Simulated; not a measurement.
TlCl:

```
CELL_PARAMETERS angstrom
3.83400 0.00000 0.00000
0.00000 3.83400 0.00000
0.00000 0.00000 3.83400
ATOMIC_POSITIONS crystal
Tl 0.00000 0.00000 0.00000
Cl 0.50000 0.50000 0.50000
```

Base run:

```yaml
Program: an electronic-structure code
Functional: PBE0
Potentials_or_basis: built-in PAW
Cutoff: "420 eV (not typed: the program's choice for these potentials)"
k_mesh: 4 × 4 × 4
Occupations: fermi-dirac, width 0.05 eV
Spin: no spin polarisation
```

Its results: band gap on the k mesh 3.49 eV, direct; pressure 0.9 GPa.

Q: The run is repeated on the same cell with these changes: functional from PBE0 to HSE06. What comes out?

A: Band gap on the k mesh 2.84 eV, direct; pressure 1.0 GPa.

Caveats: spin-orbit coupling is left out, which as a rule narrows the gap of such compounds by several tenths of an eV; the PAW data sets come from PBE, with cores solved anew for the run's functional, which leaves a small shift of forces and pressure; the thresholds are loose for stress.

Wall times with 2 atoms in the input: PBE0 band structure, 2.1 min; HSE06 band structure, 2.7 min. They ran on 2 threads of Intel Xeon at 2.5 GHz (Skylake/Cascade Lake). The times give a sense of scale, and aren't a controlled comparison. The hosts were shared with other jobs. The program was a development build.
